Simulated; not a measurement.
**LaSi₂Ru₂: reading a single point**

```
CELL_PARAMETERS angstrom
0.00000 4.27267 0.00000
4.27267 0.00000 0.00000
2.13634 2.13634 -5.03788
ATOMIC_POSITIONS crystal
La 0.00000 0.00000 0.00000
Ru 0.75000 0.25000 0.50000
Ru 0.25000 0.75000 0.50000
Si 0.37500 0.37500 0.25000
Si 0.62500 0.62500 0.75000
```

Method: PBE, no spin polarisation; PAW, plane waves to 420 eV, 9×9×9 Γ-centred mesh, fermi-dirac occupations (width 0.1 eV), atoms fixed.

**Formation energy.** -0.81 eV an atom against the elements' usual phases (free molecules for gases, crystals otherwise, with no correction for O₂ or N₂), so it is bound against them; other compounds may still compete. Relaxing would lower it.
**Stress.** The pressure is -6.6 GPa (compression positive), so with the atoms held at these fractions the cell would first shrink; the forces are large, so a full relaxation may end otherwise.
**At the Fermi level.** It is a metal, with about 3.5 states/eV a cell as the mean within 0.25 eV of the Fermi level, mostly Ru d (52 %), La d (20 %) and Si p (17 %).
**Charges.** Bader charges in e: La +1.50, Si -0.05, Ru -0.70. In the mean La gives up most and Ru takes most.
**Forces.** The largest is on Si5 (and as large on other atoms): 1.63 eV/Å, components (0.00, 0.00, 1.63). It makes 59° with the line to a nearest neighbour, Ru2 at 2.48 Å.

Origin: a database entry at a rescaled volume. Caveats: atoms or cell far from equilibrium; f levels without a U or exact exchange are poorly placed.

The run behind this (5 atoms in its input) needed 60 s of wall time on one thread (processor not recorded). The program was a development build.
